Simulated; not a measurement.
Input and command of a plane-wave DFT calculation:

```yaml
crystal:
  lattice:
    - [0.0, -10.0533636972, 0.0]
    - [5.5911397732, -5.0266818486, 6.7430432422]
    - [-5.5911397732, -5.0266818486, 6.7430432422]
  atoms:
    - { symbol: Ti, position: [0.0, 0.0, 0.0], spin: 2.0 }
    - { symbol: C, position: [0.2026978295, 0.1862962732, 0.8252183076] }
    - { symbol: C, position: [0.5, 0.0, 0.0] }
    - { symbol: C, position: [0.0, 0.5, 0.5] }
    - { symbol: C, position: [0.7973021705, 0.1747816924, 0.8137037268] }
    - { symbol: C, position: [0.5, 0.5, 0.5] }
    - { symbol: C, position: [0.2026978295, 0.8252183076, 0.1862962732] }
    - { symbol: C, position: [0.7973021705, 0.8137037268, 0.1747816924] }
    - { symbol: C, position: [0.7265758576, 0.5196473943, 0.0080971088] }
    - { symbol: C, position: [0.0021761813, 0.7446430617, 0.7446430617] }
    - { symbol: C, position: [0.2734241424, 0.4803526057, -0.0080971088] }
    - { symbol: C, position: [0.7265758576, 0.0080971088, 0.5196473943] }
    - { symbol: C, position: [0.5280001074, 0.7300727649, 0.7300727649] }
    - { symbol: C, position: [0.2734241424, -0.0080971088, 0.4803526057] }
    - { symbol: C, position: [-0.0021761813, 0.2553569383, 0.2553569383] }
    - { symbol: C, position: [0.4719998926, 0.2699272351, 0.2699272351] }
    - { symbol: O, position: [0.7613319703, 0.7304295594, 0.1581789512] }
    - { symbol: O, position: [0.9809953089, 0.9026168793, 0.9026168793] }
    - { symbol: O, position: [0.1776347316, 0.7885800469, 0.10444047] }
    - { symbol: O, position: [0.7613319703, 0.1581789512, 0.7304295594] }
    - { symbol: O, position: [0.4664097437, 0.9444018371, 0.9444018371] }
    - { symbol: O, position: [0.1776347316, 0.10444047, 0.7885800469] }
    - { symbol: O, position: [0.9374196705, 0.4596142745, 0.4596142745] }
    - { symbol: O, position: [0.4459104694, 0.4548360864, 0.4548360864] }
    - { symbol: O, position: [0.8223652684, 0.2114199531, 0.89555953] }
    - { symbol: O, position: [0.0625803295, 0.5403857255, 0.5403857255] }
    - { symbol: O, position: [0.2386680297, 0.2695704406, 0.8418210488] }
    - { symbol: O, position: [0.8223652684, 0.89555953, 0.2114199531] }
    - { symbol: O, position: [0.5540895306, 0.5451639136, 0.5451639136] }
    - { symbol: O, position: [0.2386680297, 0.8418210488, 0.2695704406] }
    - { symbol: O, position: [0.0190046911, 0.0973831207, 0.0973831207] }
    - { symbol: O, position: [0.5335902563, 0.0555981629, 0.0555981629] }
    - { symbol: O, position: [0.8705463767, 0.4631448548, 0.9478860808] }
    - { symbol: O, position: [0.1474202691, 0.6925305907, 0.6925305907] }
    - { symbol: O, position: [0.4181800709, 0.4235102491, 0.9323379374] }
    - { symbol: O, position: [0.8705463767, 0.9478860808, 0.4631448548] }
    - { symbol: O, position: [0.6724130191, 0.6856066692, 0.6856066692] }
    - { symbol: O, position: [0.4181800709, 0.9323379374, 0.4235102491] }
    - { symbol: O, position: [0.1423312764, 0.2114526902, 0.2114526902] }
    - { symbol: O, position: [0.6162114025, 0.2248857239, 0.2248857239] }
    - { symbol: O, position: [0.5818199291, 0.5764897509, 0.0676620626] }
    - { symbol: O, position: [0.8576687236, 0.7885473098, 0.7885473098] }
    - { symbol: O, position: [0.1294536233, 0.5368551452, 0.0521139192] }
    - { symbol: O, position: [0.5818199291, 0.0676620626, 0.5764897509] }
    - { symbol: O, position: [0.3837885975, 0.7751142761, 0.7751142761] }
    - { symbol: O, position: [0.1294536233, 0.0521139192, 0.5368551452] }
    - { symbol: O, position: [0.8525797309, 0.3074694093, 0.3074694093] }
    - { symbol: O, position: [0.3275869809, 0.3143933308, 0.3143933308] }
  host:
    lattice:
      - [2.7955698866, -2.5133409243, 0.0]
      - [2.7955698866, 2.5133409243, 0.0]
      - [0.0, 0.0, 6.7430432422]
    atoms:
      - { symbol: C, position: [0.0, 0.0, 0.0] }
      - { symbol: C, position: [0.5, 0.5, 0.5] }
      - { symbol: O, position: [0.8132776039, 0.1867223961, 0.8966186661] }
      - { symbol: O, position: [0.1867223961, 0.8132776039, 0.1033813339] }
      - { symbol: O, position: [0.6867223961, 0.3132776039, 0.3966186661] }
      - { symbol: O, position: [0.3132776039, 0.6867223961, 0.6033813339] }
total_charge: 1
basis:
  ecutwfc: 420
  xc_grid: 2
kpoints:
  mp_grid: { grid: [2, 2, 2], shift: [0.0, 0.0, 0.0] }
hamiltonian:
  xc: pbe
  dispersion: d3bj
scf:
  occupations: { method: gaussian, width: 0.01 }
output:
  forces: true
  stress: false
  eigenvalues: true
  populations: true
  charged_corrections:
    defect_position: [0.0, 0.0, 0.0]
    epsilon: [[1.7655, 0.0, 0.0], [0.0, 2.3049, 0.0], [0.0, 0.0, 2.0937]]
magnetization:
  spin_polarized: true
relax:
  adjacent_minimum: "off"
  f_tol: 0.025
  max_steps: 45
```

```bash
dft run input.yaml --threads 4 --pin off --max-ram 6144MiB --backend cpu --events-out ev --progress --plain --runs-dir out
```

Processor: Intel(R) Xeon(R) 6975P-C (Granite Rapids), 4 threads, on a host shared with other jobs.

**Question.** How long does it run, and how much memory does it take?

**Answer.** About 2.7 min on 4 threads of Intel(R) Xeon(R) 6975P-C (Granite Rapids) (shared host), peak memory 3.5 GiB. It solves 181 bands at 6 k points (the mesh reduced by the symmetry that the task leaves, which can be less than the crystal's) with about 14797 plane waves, in 65 SCF iterations over 8 ionic steps.
